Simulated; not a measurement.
Input and command of a calculation (plane waves; scalar-relativistic PAW potentials unless the input names others):

```yaml
crystal:
  lattice:
    - [2.68756618, 0.0, -0.01917237]
    - [0.0, 2.70187722, 0.0]
    - [-1.30517325, 0.0, 4.56212444]
  atoms:
    - { symbol: Ta, position: [0.6469793905, 0.0, 0.7933850617] }
    - { symbol: Ta, position: [0.3530206095, 0.0, 0.2066149383] }
    - { symbol: O, position: [0.6481979651, 0.5, 0.7943100696] }
    - { symbol: O, position: [0.3518020349, 0.5, 0.2056899304] }
    - { symbol: O, position: [0.176285247, 0.0, 0.8518442353] }
    - { symbol: O, position: [0.823714753, 0.0, 0.1481557647] }
    - { symbol: O, position: [0.5, 0.0, 0.5] }
basis:
  ecutwfc: 420
kpoints:
  mp_grid: { grid: [8, 8, 4] }
hamiltonian:
  xc: pbesol
scf:
  occupations: { method: gaussian, width: 0.05 }
  max_iter: 75
output:
  forces: true
  eigenvalues: true
  stress: true
```

```bash
dft run input.yaml --threads 2 --pin off --max-ram 5120MiB --backend cpu --events-out ev --progress --plain --runs-dir out
```

Abridged log:
```
Basis set: ecut = 420 eV, 647 PW (Γ), exchange–correlation on 36×40×64 points (8 copies of the dense FFT grid, shifted against one another)
Bands: 35, of which v1, the nominal top of the filled ones, is band 28 counted from 1 (27 counted from 0)
Symmetry: 4 space group operations
k-points: 90 of 256
SCF iter   1: F=—  HF=-22357.090720 eV  |F-HF|=—  |Δ(HF+E_count)|=         —  Δρ=1.03e0  dr2=3.35e2  ethr=1.77e-3  ⟨swp⟩=8.3  Hψ=18148  notcnv=0  defer=20
SCF iter   2: F=—  HF=-22273.796302 eV  |F-HF|=—  |Δ(HF+E_count)|=    8.33e1  Δρ=4.01e-1  dr2=3.55e1  ethr=1.77e-3  ⟨swp⟩=9.1  Hψ=15282  notcnv=0  defer=160
SCF iter   3: F=—  HF=-22262.880676 eV  |F-HF|=—  |Δ(HF+E_count)|=    1.09e1  Δρ=1.18e-1  dr2=2.89e0  ethr=1.77e-3  ⟨swp⟩=7.0  Hψ=11439  notcnv=0  defer=169
SCF iter   4: F=—  HF=-22261.759761 eV  |F-HF|=—  |Δ(HF+E_count)|=    1.12e0  Δρ=3.17e-2  dr2=1.38e-1  ethr=1.77e-3  ⟨swp⟩=4.7  Hψ=8079  notcnv=0  defer=159
SCF iter   5: F=—  HF=-22261.760743 eV  |F-HF|=—  |Δ(HF+E_count)|=   9.82e-4  Δρ=1.02e-2  dr2=1.97e-2  ethr=2.47e-4  ⟨swp⟩=3.7  Hψ=6447  notcnv=0  defer=159
SCF iter   6: F=—  HF=-22261.761571 eV  |F-HF|=—  |Δ(HF+E_count)|=   8.28e-4  Δρ=3.28e-3  dr2=3.40e-3  ethr=3.52e-5  ⟨swp⟩=2.6  Hψ=5601  notcnv=0  defer=157
SCF iter   7: F=—  HF=-22261.761447 eV  |F-HF|=—  |Δ(HF+E_count)|=   1.23e-4  Δρ=9.29e-4  dr2=1.57e-4  ethr=6.08e-6  ⟨swp⟩=2.0  Hψ=4586  notcnv=0  defer=156
SCF iter   8: F=—  HF=-22261.761564 eV  |F-HF|=—  |Δ(HF+E_count)|=   1.17e-4  Δρ=2.46e-4  dr2=1.26e-5  ethr=2.80e-7  ⟨swp⟩=2.1  Hψ=4806  notcnv=0  defer=156
SCF iter   9: F=—  HF=-22261.762149 eV  |F-HF|=—  |Δ(HF+E_count)|=   5.84e-4  Δρ=6.91e-5  dr2=1.00e-6  ethr=2.25e-8  ⟨swp⟩=2.0  Hψ=5203  notcnv=0  defer=156
SCF iter  10: F=-22261.762149 eV  HF=-22261.762149 eV  |F-HF|=6.81e-8  |Δ(HF+E_count)|=   6.39e-8  Δρ=1.83e-5  dr2=8.91e-8  ethr=1.79e-10  ⟨swp⟩=16.9  Hψ=21655  notcnv=0
SCF 1 converged in 10 iterations: F = -22261.762149 eV  dr2 = 8.91e-8
SCF converged after 10 iterations
Free energy (F): -22261.762149 eV
Harris-Foulkes:  -22261.762149 eV  (|F-HF|=6.81e-8)
Internal energy: -22261.759932 eV  (E = F + TS)
E sigma→0 (E₀):  -22261.761040 eV
Entropy (-TS):   -0.002217 eV (-0.317 meV/atom)
Fermi energy:    37.463711 eV
--- Forces (eV/Å), atoms counted from 1 ---
  atom   1  Ta     0.11575315     0.00000000     3.78671861
  atom   2  Ta    -0.11575315     0.00000000    -3.78671861
  atom   3  O      0.31300899     0.00000000     2.75747252
  atom   4  O     -0.31300899     0.00000000    -2.75747252
  atom   5  O     -0.22581961     0.00000000     0.93949736
  atom   6  O      0.22581961     0.00000000    -0.93949736
  atom   7  O      0.00000000     0.00000000     0.00000000
--- Stress (GPa, compression-positive) ---
     1896.822993       0.000000       0.606484
        0.000000    1947.026878       0.000000
        0.606479       0.000000    1776.065556
  P = ⅓ Tr σ = 1873.3051 GPa (18733.051 kbar)
```

Q: The run was meant for a cell not far from equilibrium. Find the fault.

A: The fault is a lattice far too small (lattice vectors times 0.700). Setting it back cures it. The run converged all the same, with an energy at zero smearing 23.2 eV/atom above the reference's, pressure 1873.31 GPa, largest force 3.788 eV/Å, no gap on the mesh, so convergence alone doesn't show that an input is right. A reference run of the cell with lattice vectors 3.8394 0.0000 -0.0274; 0.0000 3.8598 0.0000; -1.8645 0.0000 6.5173 Å and the atoms in their places converged with pressure 0.25 GPa, largest force 1.397 eV/Å, gap on the mesh 2.14 eV.

Time: 1.8 s on 2 threads of AMD EPYC 9R45 96-Core Processor (Zen 5), with other jobs on the host, peak memory 0.43 GiB.